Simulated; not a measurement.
Crystal: RbCl.

```
Rb Cl
1.0
     3.93597    0.00000    0.00000
     0.00000    3.93597    0.00000
     0.00000    0.00000    3.93597
Rb Cl
1 1
Cartesian
  0.0000 0.0000 0.0000
  1.9680 1.9680 1.9680
```

Measurements of this composition are mostly on another form, of space group No. 225.

```yaml
Program: an electronic-structure code
Task: single point
Functional: PBE
Potentials_or_basis: all-electron LAPW, scalar-relativistic
Cutoff: 121 eV (chosen from the basis error)
Basis_error_allowed: 0.001 eV/atom
k_mesh: 7 × 7 × 7
Occupations: fermi-dirac, width 0.05 eV
Spin: no spin polarisation
```

On this cell: pressure 0.9 GPa; largest force zero by symmetry; band gap on the k mesh 4.99 eV, indirect (least direct gap 5.06 eV).

The same run follows on a disturbed copy (atoms moved at random, drawn with an rms of 0.05 Å):

```
Rb Cl
1.0
     3.93597    0.00000    0.00000
     0.00000    3.93597    0.00000
     0.00000    0.00000    3.93597
Rb Cl
1 1
Direct
  0.00691 0.01004 0.99409
  0.50768 0.51469 0.51125
```

What does the disturbed cell give?

The energy moves by +1.1 meV/atom; pressure 1.0 GPa; largest force 0.062 eV/Å; band gap on the k mesh 4.99 eV, indirect (least direct gap 5.06 eV).

Forces on the atoms (eV/Å):
```
Rb   0.003  0.017  0.060
Cl  -0.003 -0.017 -0.060
```

Caveats: an odd mesh through Γ misses points on the zone boundary, where band edges often lie.

Timing: of two timed runs behind this (PBE single point; inputs of 2 atoms), the shorter took 4.4 s of wall time and the longer 44 s, on one thread of Arm Neoverse V1. Launch command: `dft run input.yaml --threads 1 --pin off --max-ram 2560MiB --backend cpu --events-out ev --progress --plain --runs-dir out`. The hosts were shared, and the program was a development build.
